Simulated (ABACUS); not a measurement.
**Li: equation of state with PBE**

The system is Li.

```
Li
1.0
    -1.75465    1.75465    1.75465
     1.75465   -1.75465    1.75465
     1.75465    1.75465   -1.75465
Li
1
Direct
  0.00000 0.00000 0.00000
```

```
Program                                       : ABACUS 3.10.1
Task                                          : equation of state
Functional                                    : PBE
Potentials or basis                           : PseudoDojo NC SR 0.4.1 PBE standard
Cutoff                                        : 1361 eV
Density cutoff                                : 5442 eV
Basis                                         : TZDP LCAO (the cutoffs set its grid)
k mesh                                        : 11 × 11 × 11
Occupations                                   : fermi-dirac, width 0.05 eV
Spin                                          : no spin polarisation
Orbital files                                 : Li Li_confined-atom_8au_4s2p1d.orb
Radial cutoff of the potentials (pseudo_rcut) : 10 bohr
SCF threshold on the density                  : 1e-07
Max SCF steps                                 : 100
Eigensolver                                   : genelpa
Mixing                                        : broyden
Mixing share                                  : 0.7
Symmetry key                                  : 1
Bands                                         : 6
```

```
Equilibrium volume : 20.22 Å³/atom (rough: see the caveat)
Bulk modulus       : 13.7 GPa (rough)
```

Energy against volume, from the lowest point:
```tsv
volume (Å³/atom)	energy (meV/atom)
20.312	0.00
20.744	0.53
21.177	1.79
21.609	3.68
22.041	6.17
22.473	9.22
22.905	12.75
```

All runs of the series together: 20 s on 4 threads of AMD EPYC 7B13 (Zen 3), on a shared host.

Caveat: the atomic orbitals were generated for these runs and aren't a published set; the minimum lies near or beyond the end of the volumes run; the basis of atomic orbitals isn't converged, which shifts pressures, moduli and gaps.
